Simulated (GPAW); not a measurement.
# InP (P6_3mc) in GPAW: further runs, part 2 of 2

GPAW 26.7.0. The steps go on from the part before.

### Step 3. Single point, PBE

Input file run.py:

```python
from ase.dft.bandgap import bandgap
from ase.io import read, write
from ase.units import GPa
from gpaw import GPAW, PW

atoms = read('InP.cif')

calc = GPAW(mode=PW(340),
            xc='PBE',
            kpts={'size': (5, 5, 3), 'gamma': True},
            occupations={'name': 'fermi-dirac', 'width': 0.05},
            nbands=31,
            convergence={'density': 1e-05, 'energy': 1e-05},
            maxiter=60,
            txt='gpaw.txt')
atoms.calc = calc
energy = atoms.get_potential_energy()
forces = atoms.get_forces()
stress = atoms.get_stress()
calc.write('gs.gpw')
write('result.traj', atoms)
print(f'Energy: {energy:.6f} eV')
print('Forces (eV/A):')
print(forces.round(4))
print('Stress (GPa):', (stress / GPa).round(3))
print('Fermi level:', round(calc.get_fermi_level(), 4), 'eV')
print(f'Gap: {bandgap(calc)[0]:.4f} eV, direct: {bandgap(calc, direct=True)[0]:.4f} eV')
```

Input file InP.cif:

```cif
data_InP
_cell_length_a 4.16811065
_cell_length_b 4.16811065
_cell_length_c 6.83999007
_cell_angle_alpha 90.00000000
_cell_angle_beta 90.00000000
_cell_angle_gamma 120.00000000
_space_group_name_H-M_alt 'P1'
_space_group_name_Hall 'P 1'
_space_group_IT_number 1
loop_
_space_group_symop_operation_xyz
'x,y,z'
loop_
_atom_site_label
_atom_site_type_symbol
_atom_site_symmetry_multiplicity
_atom_site_Wyckoff_symbol
_atom_site_fract_x
_atom_site_fract_y
_atom_site_fract_z
_atom_site_occupancy
In1 In 1 a 0.3333333333 0.6666666667 0.0001962500 1
In2 In 1 a 0.6666666667 0.3333333333 0.5001962500 1
P1 P 1 a 0.3333333333 0.6666666667 0.3748047500 1
P2 P 1 a 0.6666666667 0.3333333333 0.8748047500 1
```

Potentials or basis: GPAW PAW data sets (gpaw-data 1.2.1), pw.

Run with:

```
$ OMP_NUM_THREADS=1 python run.py
```

gpaw.txt:

```text
__  _  _
 | _ |_)|_||  |
 |__||  | ||/\| - 26.7.0

Input parameters:
  mode=PW(ecut=340.0),
  convergence={'density': 1e-05, 'energy': 1e-05},
  kpts=MonkhorstPack(size=(5, 5, 3), gamma=True),
  maxiter=60,
  nbands=31,
  occupations=Occupations(name='fermi-dirac', width=0.05),
  xc=XC(name='PBE')

Diagonalizing LCAO Hamiltonian
Converting LCAO to pw mode

            P

            In
        P

        In

Atoms  # Å, Bohr magnetons
|   | symbol |         x |        y |        z |    initial magnetic moments |
|---|--------|-----------|----------|----------|-----------------------------|
| 0 |     In | -0.000000 | 2.406460 | 0.001342 | ( 0.0000,  0.0000,  0.0000) |
| 1 |     In |  2.084055 | 1.203230 | 3.421337 | ( 0.0000,  0.0000,  0.0000) |
| 2 |      P | -0.000000 | 2.406460 | 2.563661 | ( 0.0000,  0.0000,  0.0000) |
| 3 |      P |  2.084055 | 1.203230 | 5.983656 | ( 0.0000,  0.0000,  0.0000) |

Unit cell  # Å
| periodic |         x |        y |        z |  lengths |     angles |
|----------|-----------|----------|----------|----------|------------|
|      yes |  4.168111 | 0.000000 | 0.000000 | 4.168111 |  90.000000 |
|      yes | -2.084055 | 3.609690 | 0.000000 | 4.168111 |  90.000000 |
|      yes |  0.000000 | 0.000000 | 6.839990 | 6.839990 | 120.000000 |

Number of symmetries: 6
Symmetry operations  # r_c * U_cc + t_c -> r_c
|   | kind |            matrix            |
|---|------|------------------------------|
| 0 |  σ   |  1, 1, 0,  0,-1, 0,  0, 0, 1 |
| 1 |  E   |  1, 0, 0,  0, 1, 0,  0, 0, 1 |
| 2 |  C3  |  0, 1, 0, -1,-1, 0,  0, 0, 1 |
[... 133 lines left out ...]
maximum number of iterations: 60

SCF iterations
|iter     | |      energy | eigst |  dens |
|---------|-|-------------|-------|-------|
|iter:   1| |  -17.222060 | -0.34 |       |
|iter:   2| |  -17.068492 | -2.24 | -1.10 |
|iter:   3| |  -16.494886 | -1.76 | -1.15 |
|iter:   4| |  -16.491413 | -3.19 | -1.72 |
|iter:   5| |  -16.491357 | -4.03 | -2.25 |
|iter:   6| |  -16.491484c| -5.25 | -2.93 |
|iter:   7| |  -16.491497c| -6.25 | -3.47 |
|iter:   8| |  -16.491495c| -6.89 | -3.91 |
|iter:   9| |  -16.491495c| -8.23c| -4.74 |
|iter:  10| |  -16.491495c| -8.81c| -5.36c|

Converged in 10 steps
Energy contributions relative to reference atoms: (reference = -338556.666638)

Energy contributions:
  Kinetic:          50.999310
  Coulomb:         -47.559942
  Zero:              1.023177
  External:          0.000000
  Xc:              -20.954014
  Entropy:          -0.000051
  Spinorbit:         0.000000
  ----------------------------
  Free energy:     -16.491520
  Extrapolated:    -16.491495

dipole moment: (0.000007, -0.000002, -19.718200)  # |e|*Ang

Fermi level: 5.082
Eigenvalues  # (at kpt = [0.000, 0.000, 0.000])
| band index |      eig [eV] | occ [0-2] |
|------------|---------------|-----------|
|          0 |        -9.437 |     2.000 |
|        ... |               |           |
|         10 |        -6.689 |     2.000 |
|         11 |        -5.012 |     2.000 |
|         12 |        -0.939 |     2.000 |
|         13 |         3.731 |     2.000 |
|         14 |         3.731 |     2.000 |
|         15 |         4.641 |     2.000 |
[... 8 lines left out ...]
|         24 |        10.161 |     0.000 |
|         25 |        12.365 |     0.000 |
|        ... |               |           |
|         30 |        14.348 |     0.000 |

Gap: 0.634 eV
Transition (v -> c):
  (s=0, k=0, n=17, [0.00, 0.00, 0.00]) -> (s=0, k=0, n=18, [0.00, 0.00, 0.00])
No difference between direct/indirect transitions

Forces  # eV/Ang
|        x |       y |        z |
|----------|---------|----------|
| -0.00000 | 0.00000 |  0.00759 |  # In   0
|  0.00000 | 0.00000 |  0.00775 |  # In   1
| -0.00000 | 0.00000 | -0.00791 |  # P    2
|  0.00000 | 0.00000 | -0.00797 |  # P    3

Stress tensor  # eV/Ang^3
|         x |        y |        z |
|-----------|----------|----------|
|  0.008435 | 0.000000 | 0.000000 |
| -0.000000 | 0.008435 | 0.000000 |
|  0.000000 | 0.000000 | 0.009192 |

# Writing to gs.gpw (mode='')
```

The run converged, but some of its settings lie outside the range that counts as converged, so its numbers aren't taken as properties of the crystal.

Results:

```yaml
Free_energy: -16.4915 eV
Pressure: -1.4 GPa
Largest_force: 0.008 eV/Å
Band_gap_on_the_k_mesh: 0.63 eV, direct
```

Caveat: the cutoff is short for stress and forces, so pressures can be off by a GPa or more; spin-orbit coupling is left out, which moves the levels of the heavy elements.

### Step 4. Relaxation of cell and atoms, r2SCAN+D4

Input file run.py:

```python
from ase.calculators.mixing import SumCalculator
from ase.filters import FrechetCellFilter
from ase.io import write
from ase.optimize import BFGS
from ase.spacegroup import crystal
from dftd4.ase import DFTD4
from gpaw import GPAW, PW

# In 2b
# P 2b
atoms = crystal(['In', 'P'],
                basis=[[0.3333333333, 0.6666666667, 0.00019625],
                       [0.3333333333, 0.6666666667, 0.37480475]],
                spacegroup=186, setting=1,  # P6_3mc
                cellpar=[4.16811065, 4.16811065, 6.83999007, 90.0, 90.0, 120.0],
                primitive_cell=True)

calc = GPAW(mode=PW(600),
            xc='MGGA_X_R2SCAN+MGGA_C_R2SCAN',
            kpts={'size': (5, 5, 3), 'gamma': True},
            occupations={'name': 'fermi-dirac', 'width': 0.05},
            nbands=31,
            convergence={'density': 1e-05, 'energy': 1e-05},
            maxiter=150,
            txt='gpaw.txt')
atoms.calc = SumCalculator([calc, DFTD4(method='r2scan')])
opt = BFGS(FrechetCellFilter(atoms), trajectory='relax.traj', logfile='-')
done = opt.run(fmax=0.02, steps=60)
calc.write('gs.gpw')
write('result.traj', atoms)
print('Converged:', done)
print('Cell:', atoms.cell.cellpar().round(4))
print('Volume:', round(atoms.get_volume(), 4))
print(atoms.get_scaled_positions().round(5))
```

Run with:

```
$ OMP_NUM_THREADS=1 python run.py
```

It converged, with:

- Free energy: -53.6184 eV
- Relaxed volume: 25.46 Å³/atom
- Relaxed cell: a = 4.154 Å, b = 4.154 Å, c = 6.814 Å, α = 90.00°, β = 90.00°, γ = 120.00°
- Space group after relaxing (to 0.05 Å): P6_3mc (No. 186)
- Energy gained by relaxing: 0.5 meV/atom
- Ionic steps: 3
- Pressure after relaxing: 0.0 GPa
- Largest force after relaxing: 0.007 eV/Å
- Band gap on the k mesh: 1.15 eV, direct
- Dispersion energy per atom: -0.118 eV

Forces in eV/Å, atoms in the order of the input:
```
In   0.000  0.000 -0.007
In   0.000  0.000 -0.006
P    0.000  0.000  0.007
P    0.000  0.000  0.007
```

Step by step:
```tsv
step	energy change (eV)	largest force (eV/Å)	pressure (GPa)	volume (Å³)
1	0.0000	0.0079	-0.72	102.91
2	-0.0005	0.0061	-0.64	102.78
3	-0.0022	0.0070	0.01	101.82
```

Final structure:
```
CELL_PARAMETERS angstrom
4.15390 0.00000 0.00000
-2.07695 3.59739 0.00000
0.00000 0.00000 6.81389
ATOMIC_POSITIONS crystal
In 0.33333 0.66667 0.00032
In 0.66667 0.33333 0.50032
P 0.33333 0.66667 0.37469
P 0.66667 0.33333 0.87469
```

Levels at points of the mesh, in eV from the valence-band top:
```
           k point  band 16  band 17  band 18  band 19  band 20  band 21
(0.00, 0.00, 0.00)    -0.11     0.00     0.00     1.15     1.56     4.25
```

Caveat: the real-space grid changes only in steps as the cell moves; the PAW data sets were made with another functional, which shifts forces and pressure a little; spin-orbit coupling is left out, which moves the levels of the heavy elements.

### Step 5. Relaxation of cell and atoms, PBEsol+D3(BJ), target pressure -1 GPa, at which the enthalpy is minimised

Input file run.py:

```python
from ase.calculators.mixing import SumCalculator
from ase.filters import FrechetCellFilter
from ase.io import read, write
from ase.optimize import BFGS
from ase.units import GPa
from dftd3.ase import DFTD3
from gpaw import GPAW, PW, setup_paths

setup_paths.insert(0, '.')

atoms = read('InP.cif')

calc = GPAW(mode=PW(600),
            xc='PBEsol',
            kpts={'size': (5, 5, 3), 'gamma': True},
            occupations={'name': 'fermi-dirac', 'width': 0.05},
            nbands=31,
            convergence={'density': 1e-05, 'energy': 1e-05},
            maxiter=150,
            txt='gpaw.txt')
atoms.calc = SumCalculator([calc, DFTD3(method='pbesol', damping='d3bj')])
opt = BFGS(FrechetCellFilter(atoms, scalar_pressure=-1 * GPa), trajectory='relax.traj', logfile='-')
done = opt.run(fmax=0.02, steps=60)
calc.write('gs.gpw')
write('result.traj', atoms)
print('Converged:', done)
print('Cell:', atoms.cell.cellpar().round(4))
print('Volume:', round(atoms.get_volume(), 4))
print(atoms.get_scaled_positions().round(5))
```

InP.cif is that of step 3.

Potentials or basis: PAW data sets generated in the run's folder for this functional, pw.

Run with:

```
$ gpaw-setup -f PBEsol In P
$ OMP_NUM_THREADS=1 python run.py
```

It converged, with:

| Property | Result |
| --- | --- |
| Free energy | -19.9018 eV |
| Relaxed volume | 24.92 Å³/atom |
| Relaxed cell | a = 4.125 Å, b = 4.125 Å, c = 6.764 Å, α = 90.00°, β = 90.00°, γ = 120.00° |
| Space group after relaxing (to 0.05 Å) | P6_3mc (No. 186) |
| Energy change on relaxing (the enthalpy is what falls) | -9.7 meV/atom |
| Ionic steps | 3 |
| Pressure after relaxing | -0.9 GPa |
| Largest force after relaxing | 0.004 eV/Å |
| Band gap on the k mesh | 0.73 eV, direct |
| Dispersion energy per atom | -0.301 eV |

Forces on the atoms (eV/Å):
```
In   0.000  0.000 -0.002
In   0.000  0.000 -0.004
P    0.000  0.000  0.001
P    0.000  0.000  0.004
```

Step by step:
```csv
step,energy change (eV),largest force (eV/Å),pressure (GPa),volume (Å³)
1,0.0000,0.0026,-2.94,102.91
2,-0.0060,0.0027,-2.74,102.57
3,-0.0386,0.0040,-0.91,99.68
```

Final structure:
```
CELL_PARAMETERS angstrom
4.12512 0.00000 0.00000
-2.06256 3.57246 0.00000
0.00000 0.00000 6.76412
ATOMIC_POSITIONS crystal
In 0.33333 0.66667 0.00023
In 0.66667 0.33333 0.50025
P 0.33333 0.66667 0.37477
P 0.66667 0.33333 0.87475
```

Levels at points of the mesh, in eV from the valence-band top:
```csv
k point,band 14,band 15,band 16,band 17,band 18,band 19,band 20,band 21,band 22,band 23
"(0.00, 0.00, 0.00)",-1.08,-1.08,-0.11,0.00,0.00,0.73,1.15,3.84,3.84,4.14
```

Caveat: the real-space grid changes only in steps as the cell moves; spin-orbit coupling is left out, which moves the levels of the heavy elements.

### Step 6. The runs side by side

```csv
level,potentials or basis,cell,optimizer,max steps,target pressure,gap on the mesh (eV),pressure (GPa),largest force (eV/Å)
r2SCAN,"GPAW PAW data sets (gpaw-data 1.2.1), pw",relaxed,LBFGS,40,-,1.08,0.0,0.01
r2SCAN+D4,"GPAW PAW data sets (gpaw-data 1.2.1), pw",relaxed,BFGS,60,-,1.15,0.0,0.01
PBEsol+D3(BJ),"PAW data sets generated in the run's folder for this functional, pw",relaxed to -1 GPa,BFGS,60,-1 GPa,0.73,-0.9,-
```

Alike in all rows: task relaxation of cell and atoms; no spin polarisation; k mesh 5 × 5 × 3; cutoff (eV) 600; smearing fermi-dirac 0.05 eV.

Caveats: the real-space grid changes only in steps as the cell moves; spin-orbit coupling is left out, which moves the levels of the heavy elements; the PAW data sets were made with another functional, which shifts forces and pressure a little (some runs); the relaxation stopped at its first step, so nothing moved (some runs).

Total energies depend on the potentials used, so only differences within one code and one set of settings carry meaning.
